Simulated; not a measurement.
Here is a calculation.

File run.py:

```python
import json

import ase.io
import numpy as np

import dft as az

atoms = ase.io.read("TiH2.xyz")

calculation = (
    az.Crystal.from_ase(atoms)
    .calculation()
    .kpoints(12, 12, 12)
    .functional(exchange="b88", correlation="pbe")
    .pseudopotentials(kind="paw", level="accurate")
    .mixing(preconditioner="ldos")
    .occupations(method="cold", width=0.05)
    .forces()
    .stress()
    .band_table(publish=True)
)
outcome = calculation.run(threads=2, events_out="events.jsonl")

report = outcome.report
for line in open("events.jsonl"):
    event = json.loads(line)
    if event["event"] == "scf_iter":
        d = event["data"]
        print(f"SCF {d['iter']:3d}  HF = {d['harris_foulkes_ev']:.6f} eV  dr2 = {d['dr2_ev']:.2e} eV")
    elif event["event"] in ("relax_step", "md_step"):
        d = event["data"]
        print(f"{event['event']} {d['step']:3d}  E = {d['lagrangian_ev']:.6f} eV")
np.set_printoptions(precision=5, suppress=True, linewidth=110)
print("converged:", report["converged"], "after", report["n_iterations"], "iterations")
print(f"free energy {report['free_energy_ev']:.6f} eV, Fermi level {report['fermi_energy_ev']:.4f} eV")
for key in ("band_edges_ev", "magnetization_mub", "site_moments_mub", "site_moments_nc_mub", "forces_ev_ang",
                "stress_gpa"):
    if report.get(key) is not None:
        print(key, np.array(report[key]), sep="\n")
```

Contents of TiH2.xyz:

```xyz
3
Lattice="-1.5965000000 1.5965000000 2.1335000000 1.5965000000 -1.5965000000 2.1335000000 1.5965000000 1.5965000000 -2.1335000000" Properties=species:S:1:pos:R:3 pbc="T T T"
Ti     0.0000000000      0.0000000000      0.0000000000
H      1.5965000000      0.0000000000      1.0667500000
H      0.0000000000      1.5965000000      1.0667500000
```

Potentials or basis: built-in PAW accurate.

Command:

```sh
$ python run.py
```

Problem. Predict the pressure.

Solution. -1.3 GPa.

Problem. What does it give for the band gap on the k mesh?

Solution. None (metal or under the smearing width).

Stress tensor (GPa, compression positive):
```
-1.16  0.00  0.00
 0.00 -1.16  0.00
 0.00  0.00 -1.58
```

Caveat: the potentials were made for another functional, which shifts forces and pressure.

Run time: the BPBE single point behind this (3 atoms in its input) took 4.9 s on 2 threads of Arm Neoverse V2. The host was shared, and the program was a development build.
